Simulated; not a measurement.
What does this script print? It uses the Python package of the program (0.2.0).

Script `plan_ga3pt5.py`:
```python
"""Dry run for Ga3Pt5: grids, bands and k-points."""

import dft as az
import numpy as np


def main() -> None:
    vectors = np.array([
        [3.72, -4.0155, 0.0],
        [3.72, 4.0155, 0.0],
        [0.0, 0.0, 3.948],
    ])
    cell = (
        az.Lattice.of(vectors)
        .atom("Ga", [0.75, 0.25, 0.5])
        .atom("Ga", [0.25, 0.75, 0.5])
        .atom("Ga", [0.0, 0.0, 0.0])
        .atom("Pt", [0.0, 0.5, 0.0])
        .atom("Pt", [0.5, 0.0, 0.0])
        .atom("Pt", [0.5, 0.5, 0.0])
        .atom("Pt", [0.225, 0.225, 0.5])
        .atom("Pt", [0.775, 0.775, 0.5])
    )

    calculation = (
        cell.calculation()
        .scf(tolerance=1e-06)
        .occupations("fermi_dirac", width=0.05)
        .mixing("broyden", beta=0.1)
        .kpoints(density=2.7)  # sampling of the Brillouin zone
        .functional(az.Functional.LDA)
    )
    session = calculation.session()
    print("features:", ", ".join(session.active_features))
    print("SCF threshold (eV):", session.dr2_threshold)
    planned = session.plan(dry_run=True)
    told = planned.describe()
    for name in ("ecut_ev", "ecutrho_ev", "n_bands", "nominal_top_band", "n_pw_range", "fft_dense", "fft_smooth", "n_sym_ops", "cell_volume_ang3"):
        print(f"{name:18s} {told[name]}")
    print("irreducible k-points and weights")
    for k, weight in zip(told.kpoints_frac, told.kweights):
        print(f"  {k[0]:8.4f} {k[1]:8.4f} {k[2]:8.4f}  {weight:.5f}")


if __name__ == "__main__":
    main()
```

```console
$ python plan_ga3pt5.py
DeckWarning: basis.ecutwfc = 420 eV, auto-derived from the records' recommended cutoffs: set by Ga (normal level)
features: AnyPaw, Paw, LdaXc, FractionalOccupations
SCF threshold (eV): 1e-06
ecut_ev            420.0
ecutrho_ev         1680.0
n_bands            74
nominal_top_band   65
n_pw_range         [2290, 2334]
fft_dense          [40, 40, 27]
fft_smooth         [40, 40, 25]
n_sym_ops          8
cell_volume_ang3   117.94776336000001
irreducible k-points and weights
    0.0000   0.0000   0.0000  0.01250
    0.0000   0.0000   0.2000  0.02500
    0.0000   0.0000   0.4000  0.02500
    0.0000   0.2500   0.0000  0.05000
    0.0000   0.2500   0.2000  0.10000
    0.0000   0.2500   0.4000  0.10000
    0.0000  -0.5000   0.0000  0.02500
    0.0000  -0.5000   0.2000  0.05000
    0.0000  -0.5000   0.4000  0.05000
    0.2500   0.2500   0.0000  0.02500
    0.2500   0.2500   0.2000  0.05000
    0.2500   0.2500   0.4000  0.05000
    0.2500  -0.5000   0.0000  0.05000
    0.2500  -0.5000   0.2000  0.10000
    0.2500  -0.5000   0.4000  0.10000
    0.2500  -0.2500   0.0000  0.02500
    0.2500  -0.2500   0.2000  0.05000
    0.2500  -0.2500   0.4000  0.05000
   -0.5000  -0.5000   0.0000  0.01250
   -0.5000  -0.5000   0.2000  0.02500
   -0.5000  -0.5000   0.4000  0.02500
```
(Warnings from the package without file and line.)

Time and hardware: the run behind this (8 atoms in its input) took 1 s of wall time on one thread of Intel Xeon Platinum 8259CL (Skylake/Cascade Lake). The host was shared, so the time is rough. The program was a development build.
